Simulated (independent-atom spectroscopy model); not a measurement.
**Simulated characterisation of CaGaSi**

Density 3.554 g/cm³ (from a DFT-relaxed cell); formula mass 138 g/mol; mass fractions Ca 29.1 %, Ga 50.6 %, Si 20.4 %.

**X-ray optical constants.** With n = 1 − δ + iβ, δ and β are computed by summing Henke factors over the formula unit; they are rough near edges. The attenuation length counts photoabsorption alone, and no critical angle is given where β exceeds 0.3 δ.

| hν (eV) | δ | β | attenuation length (μm) | critical angle (°) |
| --- | --- | --- | --- | --- |
| 91.84 | 1.512e-02 | 1.452e-02 | 0.0740 | – |
| 676.8 | 1.267e-03 | 3.555e-04 | 0.410 | 2.88 |
| 790 | 9.292e-04 | 2.057e-04 | 0.607 | 2.47 |
| 929.7 | 6.502e-04 | 1.164e-04 | 0.912 | 2.07 |
| 1010 | 5.299e-04 | 8.718e-05 | 1.12 | 1.87 |
| 1253.6 | 3.579e-04 | 1.258e-04 | 0.626 | – |
| 1486.7 | 2.831e-04 | 7.777e-05 | 0.853 | 1.36 |
| 6403.8 | 1.690e-05 | 9.552e-07 | 16.1 | 0.333 |
| 12398.4 | 4.511e-06 | 2.554e-07 | 31.2 | 0.172 |
| 14500 | 3.327e-06 | 1.434e-07 | 47.4 | 0.148 |
| 17800 | 2.215e-06 | 6.642e-08 | 83.5 | 0.121 |

The total electron density is 1.01 per Å³.

**Photoelectron survey.** Peak areas are calculated for a homogeneous solid (computed cross sections, dipole angular factors, TPP-2M paths, tabulated binding energies of the elements, no chemical shifts). The TPP-2M gap parameter is set to 0, which shortens the paths if the solid is an insulator. Listed are full shells bound by more than 14 eV, with kinetic energy above 150 eV and area above 1 % of the strongest (a doublet is listed only if both partners pass the cuts on binding and kinetic energy, and then whole if its stronger partner passes 1 %); Auger lines and the 2s levels of N, O and F are left out, and shallow levels are bands in real solids.

Conditions: photon energy 1486.7 eV, 45° between source and analyser.

Peaks as binding energy (eV) (assignment, relative intensity): 18.7 (Ga 3d, 14.9), 25.4 (Ca 3p, 6.7), 44.3 (Ca 3s, 4.1), 99.2 (Si 2p3/2, 7.1), 99.8 (Si 2p1/2, 3.6), 100.0 (Ga 3p3/2, 25.8), 103.5 (Ga 3p1/2, 13.4), 149.7 (Si 2s, 10.6), 159.5 (Ga 3s, 12.5), 346.2 (Ca 2p3/2, 35.7), 349.7 (Ca 2p1/2, 18.3), 438.4 (Ca 2s, 24.0), 1116.4 (Ga 2p3/2, 100.0), 1143.2 (Ga 2p1/2, 49.2), 1299.0 (Ga 2s, 16.9).
